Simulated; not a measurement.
# PH3O4: checking a database structure before trusting its electric field gradients

The cell is a structure deposited in the COD, taken as it stands.

Space group P2_12_12_1 (No. 19); a = 4.5868, b = 8.4232, c = 14.2653 Å.

| site | Wyckoff | site symmetry | x | y | z |
| --- | --- | --- | --- | --- | --- |
| H1 | 4a | 1 | 0.7200 | 0.0810 | 0.8458 |
| H5 | 4a | 1 | 0.6560 | 0.5184 | 0.7758 |
| H9 | 4a | 1 | 0.1370 | 0.2880 | 0.6398 |
| H13 | 4a | 1 | 0.9870 | 0.6087 | 0.0319 |
| H17 | 4a | 1 | 0.2950 | 0.4660 | 0.8783 |
| H21 | 4a | 1 | 0.6470 | 0.2797 | 0.0663 |
| P25 | 4a | 1 | 0.8918 | 0.2890 | 0.7697 |
| P29 | 4a | 1 | 0.5599 | 0.5103 | 0.9994 |
| O33 | 4a | 1 | 0.6700 | 0.1612 | 0.8013 |
| O37 | 4a | 1 | 0.0830 | 0.3344 | 0.8522 |
| O41 | 4a | 1 | 0.7260 | 0.4378 | 0.7337 |
| O45 | 4a | 1 | 0.0790 | 0.2182 | 0.6895 |
| O49 | 4a | 1 | 0.7903 | 0.6406 | 0.0187 |
| O53 | 4a | 1 | 0.4630 | 0.5248 | 0.8957 |
| O57 | 4a | 1 | 0.7000 | 0.3447 | 0.0141 |
| O61 | 4a | 1 | 0.3020 | 0.5296 | 0.0649 |

One atom of each set is listed.

Level of theory: DFT, PBE, plane waves and PAW, scalar-relativistic, 420 eV cutoff, Γ-centred 5×3×2 k-points, Fermi–Dirac smearing 0.02 eV.

Question: Do the atoms and the cell lie near the calculated equilibrium?

Answer: No. The largest force is 3.6 eV/Å, on atom 53 (O: 1 H at 0.95 Å, 1 P at 1.55 Å, angle 116°; also 1 H at 1.93 Å), and the pressure is 11.1 GPa. Such values can come from a cell under pressure, imprecise or misplaced coordinates, missing atoms or a wrong setting of the space group; the run alone doesn't tell which, and gradients calculated on this entry can't be taken for those of the compound at ambient conditions.

Cost: the run behind this (64 atoms in its input) needed 83 s (wall time) on 4 threads of Arm Neoverse V1. The command was `dft run input.yaml --threads 4 --pin off --max-ram 8192MiB --backend cpu --events-out ev --progress --plain --runs-dir out`. The host was shared with other jobs. The program was a development build.
